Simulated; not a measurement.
Relaxing MgSe

Theory: DFT PBE, scalar-relativistic, plane waves, PAW. Cutoff 420 eV, Γ-centred k mesh, Gaussian smearing, no spin polarisation in the final step.

The start is a database structure of MgSe, space group Fm-3m (No. 225).

```
CELL_PARAMETERS angstrom
0.00000 2.73372 2.73372
2.73372 0.00000 2.73372
2.73372 2.73372 0.00000
ATOMIC_POSITIONS crystal
Mg 0.00000 0.00000 0.00000
Se 0.50000 0.50000 0.50000
```

Steps on the 8×8×8 mesh (2 atoms). 3 of 4 steps are shown, and the free energy counts from the last. Trial steps that were taken back and renewals of the plane-wave basis can be among the rows.

```tsv
step	ΔF (meV/atom)	V (Å³/atom)	P (GPa)
1	2.0	20.43	1.42
2	0.1	21.00	-0.31
4	0.0	20.90	-0.01
```

A final relaxation ran on a 8×8×8 mesh. The relaxed crystal, Fm-3m (No. 225):

```
Mg Se
1.0
     0.00000    2.75434    2.75434
     2.75434    0.00000    2.75434
     2.75434    2.75434    0.00000
Mg Se
1 1
Direct
  0.00000 0.00000 0.00000
  0.50000 0.50000 0.50000
```

```yaml
Volume_per_atom: 20.90 Å³
Density: 4.10 g/cm³
Energy_over_the_elements: -1.241 eV/atom
Gap_on_the_8×8×8_mesh: 1.77 eV
```

The zero of energy is the elements' standard structures at the same level; no fitted shifts are applied.

The final run used a 8×8×8 mesh on its 2-atom cell and 0.02 eV smearing.

Symmetry constrained the relaxation, so the result can be a saddle point.

Cost: 2 runs of about 0.038 core-minutes in all, on AMD EPYC 9B45 (Zen 5) (shared hosts).